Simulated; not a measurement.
# CdTe: stress in a strained cell

CdTe is deformed so: equal xy, yz and zx engineering shear strains of -3 %. What stress and forces result, by LAPW, PAW and all-electron datasets made for the crystal?

Method: DFT PBE, scalar-relativistic.

### Step 1. The system as given

It takes space group P6_3mc (No. 186, hexagonal). Conventional cell: a = 4.633 Å, b = 4.633 Å, c = 7.602 Å, α = 90.00°, β = 90.00°, γ = 120.00°. Cd (site symmetry 3m) has 4 Te at 2.84 to 2.85 Å as nearest neighbours. Te (site symmetry 3m) has 4 Cd at 2.84 to 2.85 Å as nearest neighbours.

Structure file:

```
Cd Te
1.0
     4.63327    0.00000    0.00000
    -2.31663    4.01253    0.00000
     0.00000    0.00000    7.60243
Cd Te
2 2
Direct
  0.33333 0.66667 0.00036
  0.66667 0.33333 0.50036
  0.33333 0.66667 0.37464
  0.66667 0.33333 0.87464
```

Atoms are numbered in the order of the input: Cd1, Cd2, Te3, Te4.

### Step 2. The deformed structure

Space group P6_3mc before, P1 after.

### Step 3. All-electron LAPW

input.yaml

```yaml
crystal:
  lattice:
    - [4.6332671542, -0.0694990073, -0.0694990073]
    - [-2.376821483, 4.0472765617, -0.0254384022]
    - [-0.1140364827, -0.1140364827, 7.60243218]
  atoms:
    - { symbol: Cd, position: [0.3333333333, 0.6666666667, 0.00036456] }
    - { symbol: Cd, position: [0.6666666667, 0.3333333333, 0.50036456] }
    - { symbol: Te, position: [0.3333333333, 0.6666666667, 0.37463544] }
    - { symbol: Te, position: [0.6666666667, 0.3333333333, 0.87463544] }
kpoints:
  mp_grid: { grid: [8, 8, 4] }
  band_path:
    path:
      - [0.0, 0.0, 0.0]
      - [0.0, 0.0, 0.5]
      - [-0.5, 0.5, 0.0]
      - [0.0, 0.0, 0.0]
      - [0.0, -0.5, 0.0]
      - [-0.5, 0.0, 0.5]
      - [0.0, 0.0, 0.0]
      - [-0.5, 0.0, 0.0]
      - [0.0, -0.5, 0.5]
    npoints: 5
scf:
  occupations: { method: fermi_dirac, width: 0.01 }
hamiltonian:
  xc: pbe
  pseudopotentials: { kind: all_electron, lapw: { basis_error: 0.0005 } }
output:
  forces: true
  stress: true
  eigenvalues: true
```

The run is started by

```
dft run input.yaml --threads 1 --pin off --max-ram 4096MiB --backend cpu --events-out ev --progress --plain --runs-dir out
```

The log of the run, cut to the lines that bear on the results:

```text
LAPW: plane waves up to 8.586 Å⁻¹, error target 5.0e-4 eV per atom; small_component_spin mean_spin; Cd in spheres of 1.394 Å, 20 of its electrons in bands, Dirac shells []; Te in spheres of 1.377 Å, 24 of its electrons in bands, Dirac shells []
[...]
Pseudopotentials: kind: all_electron
Pseudopotential: Cd, LAPW, valence charge 20, Koelling and Harmon's equation, gaussian nucleus
Pseudopotential: Te, LAPW, valence charge 24, Koelling and Harmon's equation, gaussian nucleus
Functional definition: PBE
[...]
Crystal: 4 atoms, lattice volume = 141.241 Å³
Basis set: ecut = 280.89260151602474 eV, 1507 PW (Γ), exchange–correlation at level 2
Bands: 53, of which v1, the nominal top of the filled ones, is band 44 counted from 1 (43 counted from 0)
Symmetry: 1 space group operations
Space group: P1 (ITA 1), of the structure as read, at distance tolerance 5.2e-5 Å
k-points: 132 of 256 (time reversal used)
[...]
SCF iter   1: F=—  HF=-674241.893707 eV  |F-HF|=—  |Δ(HF+E_count)|=         —  Δρ=2.02e-2  dr2=1.25e0  ethr=1.41e-3  ⟨swp⟩=2.0  Hψ=45030  notcnv=0
[...]
the basis was enlarged: its passes take 171.6 KiB over the memory plan, 1 of 1 planned eigensolver slots
[...]
SCF iter  10: F=-674241.420980 eV  HF=-674241.420980 eV  |F-HF|=3.47e-8  |Δ(HF+E_count)|=   7.75e-8  Δρ=2.50e-6  dr2=1.72e-8  ethr=1.02e-10  ⟨swp⟩=3.0  Hψ=21890  notcnv=0
[...]
NSCF: frozen V_eff on 41 k-points
SCF converged after 10 iterations
Free energy (F): -674241.420980 eV
[...]
E sigma→0 (E₀):  -674241.420980 eV
Fermi energy:    8.657421 eV
[...]
--- Forces (eV/Å), atoms counted from 1 ---
  atom   1  Cd     0.25643960     0.11860581     0.01589504
  atom   2  Cd    -0.03146498     0.10380342     0.00203878
  atom   3  Te     0.06831150    -0.10381325     0.00190666
  atom   4  Te    -0.29328939    -0.11859798    -0.01984599
[...]
--- Stress (GPa, compression-positive) ---
        1.085500       0.817332       0.514175
        0.817332       1.054492       0.511544
        0.514175       0.511544       1.021176
  P = ⅓ Tr σ = 1.0537 GPa (10.537 kbar)
--- Band table (eV; the first three rows and the last of 132) ---
[...]
```

Wall time 6.5 min (1 thread of Intel Xeon Platinum 8375C at 2.90GHz (Ice Lake), shared host); peak memory 1.5 GiB.

Read from it: pressure 1.05 GPa; gap 0.63 eV, direct at Γ; largest force 0.317 eV/Å.

### Step 4. PAW with frozen cores

Changes to input.yaml since step 3:

```diff
@@ -12,14 +12,2 @@
   mp_grid: { grid: [8, 8, 4] }
-  band_path:
-    path:
-      - [0.0, 0.0, 0.0]
-      - [0.0, 0.0, 0.5]
-      - [-0.5, 0.5, 0.0]
-      - [0.0, 0.0, 0.0]
-      - [0.0, -0.5, 0.0]
-      - [-0.5, 0.0, 0.5]
-      - [0.0, 0.0, 0.0]
-      - [-0.5, 0.0, 0.0]
-      - [0.0, -0.5, 0.5]
-    npoints: 5
 scf:
@@ -28,3 +16,3 @@
   xc: pbe
-  pseudopotentials: { kind: all_electron, lapw: { basis_error: 0.0005 } }
+  pseudopotentials: { kind: paw }
 output:
@@ -33 +21,2 @@
   eigenvalues: true
+  efg: { contact_densities: true }
```

The run is started by

```
dft run input.yaml --threads 1 --pin off --max-ram 4096MiB --backend cpu --events-out ev --progress --plain --runs-dir out
```

The log of the run, cut to the lines that bear on the results:

```text
Cd, Te: output.efg is read without spin–orbit coupling, which moves field gradients at and beside such atoms by some per cent and up to a factor of two; PAW files take it under magnetization.noncollinear and magnetization.spin_orbit
[...]
Pseudopotentials: kind: paw
Pseudopotential: Cd, paw, valence charge 20, recommended cutoff 420 eV (normal)
Pseudopotential: Te, paw, valence charge 16, recommended cutoff 420 eV (normal)
Functional definition: PBE
[...]
Crystal: 4 atoms, lattice volume = 141.241 Å³
Basis set: ecut = 420 eV, 2769 PW (Γ), exchange–correlation on 64×64×108 points (8 copies of the dense FFT grid, shifted against one another)
Bands: 44, of which v1, the nominal top of the filled ones, is band 36 counted from 1 (35 counted from 0)
Symmetry: 1 space group operations
Space group: P1 (ITA 1), of the structure as read, at distance tolerance 5.2e-5 Å
[...]
--- Stress (GPa, compression-positive) ---
        1.073865       0.817258       0.514332
        0.817258       1.043020       0.511699
        0.514332       0.511699       1.009763
  P = ⅓ Tr σ = 1.0422 GPa (10.422 kbar)
--- PAW observables at the nuclei: V_zz in 10²¹ V/m², potentials from the cell's mean, atoms counted from 1 ---
  atom   1  Cd V_zz =    -2.164426   η = 0.7369   by run symmetry: allowed
            electrostatic potential = -7703.873545 V   contact ρ = 1035920.352997 e/Å³
  atom   2  Cd V_zz =    +1.454336   η = 0.4251   by run symmetry: allowed
            electrostatic potential = -7703.876656 V   contact ρ = 1035920.140053 e/Å³
  atom   3  Te V_zz =    -3.166706   η = 0.3011   by run symmetry: allowed
            electrostatic potential = -8645.968284 V   contact ρ = 1468716.874893 e/Å³
  atom   4  Te V_zz =    -1.973198   η = 0.5010   by run symmetry: allowed
            electrostatic potential = -8645.966295 V   contact ρ = 1468716.863074 e/Å³
--- Band table (eV; the first three rows and the last of 132) ---
[...]
```

It took 51 s on 1 thread of Intel Xeon Platinum 8375C at 2.90GHz (Ice Lake), shared host; peak memory 0.83 GiB.

This run gives: pressure 1.04 GPa; gap on the k mesh 0.63 eV; largest force 0.316 eV/Å; Vzz Cd1 -2.16 (η = 0.74), Cd2 1.45 (η = 0.43), Te3 -3.17 (η = 0.30), Te4 -1.97 (η = 0.50) (10²¹ V/m²).

### Step 5. Datasets made for this crystal

Changes to input.yaml since step 4:

```diff
@@ -16,3 +16,3 @@
   xc: pbe
-  pseudopotentials: { kind: paw }
+  pseudopotentials: { kind: all_electron, datasets: crystal }
 output:
```

The run is started by

```
dft run input.yaml --threads 1 --pin off --max-ram 4096MiB --backend cpu --events-out ev --progress --plain --runs-dir out
```

The log of the run, cut to the lines that bear on the results:

```text
[...]
Cd, Te: output.efg is read without spin–orbit coupling, which moves field gradients at and beside such atoms by some per cent and up to a factor of two; PAW files take it under magnetization.noncollinear and magnetization.spin_orbit
[...]
Pseudopotentials: kind: all_electron
Pseudopotential: Cd, paw, valence charge 20, recommended cutoff 240 eV (normal), Koelling and Harmon's equation, gaussian nucleus
Pseudopotential: Te, paw, valence charge 16, recommended cutoff 240 eV (normal), Koelling and Harmon's equation, gaussian nucleus
Functional definition: PBE
[...]
Crystal: 4 atoms, lattice volume = 141.241 Å³
Basis set: ecut = 240 eV, 1183 PW (Γ), exchange–correlation on 48×48×80 points (8 copies of the dense FFT grid, shifted against one another)
Bands: 22, of which v1, the nominal top of the filled ones, is band 18 counted from 1 (17 counted from 0)
[...]
--- PAW observables at the nuclei: V_zz in 10²¹ V/m², potentials from the cell's mean, atoms counted from 1 ---
  atom   1  Cd V_zz =    -2.193717   η = 0.7349   by run symmetry: allowed
            electrostatic potential = -7703.799959 V   contact ρ = 1035900.770401 e/Å³
  atom   2  Cd V_zz =    +1.469818   η = 0.4278   by run symmetry: allowed
            electrostatic potential = -7703.802712 V   contact ρ = 1035900.554777 e/Å³
  atom   3  Te V_zz =    -3.116680   η = 0.3030   by run symmetry: allowed
            electrostatic potential = -8645.955905 V   contact ρ = 1468558.079997 e/Å³
  atom   4  Te V_zz =    -1.957733   η = 0.4966   by run symmetry: allowed
            electrostatic potential = -8645.953484 V   contact ρ = 1468558.068120 e/Å³
--- Band table (eV; the first three rows and the last of 132) ---
  k-point 0: bands = ["-2.7115", "-2.3456", "0.0916", "0.1055", "0.1119", "0.1484", "0.1552", "0.3161", "0.3187", "0.3458", "0.3476", "0.6569", "4.0473", "7.4958", "7.5792", "8.1846", "8.2336", "8.3430", "8.9716", "9.9079"]
[...]
```

Wall time 57 s (1 thread of Intel Xeon Platinum 8375C at 2.90GHz (Ice Lake), shared host); peak memory 1.4 GiB.

In short: pressure 1.05 GPa; gap on the k mesh 0.63 eV; largest force 0.317 eV/Å; Vzz Cd1 -2.19 (η = 0.73), Cd2 1.47 (η = 0.43), Te3 -3.12 (η = 0.30), Te4 -1.96 (η = 0.50) (10²¹ V/m²).

### Step 6. Stress and forces compared

Stress (GPa, compression positive):

```
          method    xx    yy    zz    yz    xz    xy
            LAPW  1.09  1.05  1.02  0.51  0.51  0.82
             PAW  1.07  1.04  1.01  0.51  0.51  0.82
crystal datasets  1.09  1.06  1.02  0.51  0.51  0.82
```

Forces (eV/Å):

```
atom  LAPW x  LAPW y  LAPW z   PAW x   PAW y   PAW z  crystal datasets x  crystal datasets y  crystal datasets z
 Cd1   0.256   0.119   0.016   0.256   0.118   0.016               0.256               0.119               0.016
 Cd2  -0.031   0.104   0.002  -0.031   0.104   0.002              -0.031               0.104               0.002
 Te3   0.068  -0.104   0.002   0.068  -0.104   0.002               0.068              -0.104               0.002
 Te4  -0.293  -0.119  -0.020  -0.293  -0.118  -0.020              -0.293              -0.119              -0.020
```

```
          method  pressure (GPa)  gap on the k mesh (eV)  largest force (eV/Å)  Vzz Cd1 (10²¹ V/m²)  Vzz Cd2 (10²¹ V/m²)  Vzz Te3 (10²¹ V/m²)  SCF cycles, all passes
            LAPW            1.05                    0.63                 0.317                    –                    –                    –                      10
             PAW            1.04                    0.63                 0.316                -2.16                 1.45                -3.17                       7
crystal datasets            1.05                    0.63                 0.317                -2.19                 1.47                -3.12                       9
```

### Step 7. What came out

| quantity | value |
| --- | --- |
| pressure | LAPW 1.05, PAW 1.04, crystal datasets 1.05 GPa |
| largest shear or deviatoric stress (LAPW) | 0.82 GPa |

In words: The largest part of the stress beyond the pressure is 0.82 GPa in size, in the xy component; the atoms are carried along and not relaxed. No run of the undeformed cell stands beside it, so the pressure holds what the given cell had before the change. PAW: stress within 0.01 GPa of LAPW, forces within 1 meV/Å. Crystal datasets: stress within 0.01 GPa of LAPW, forces within 1 meV/Å. Spin-orbit coupling is left out, though the cell holds Te; in elements this heavy it can shift bands and gaps by tenths of an eV.

The gaps are Kohn-Sham values of a semilocal functional, not quasiparticle or optical gaps. Such gaps usually fall short of the measured ones; spin-orbit coupling, left out here, narrows gaps with Te, so the two errors partly cancel.
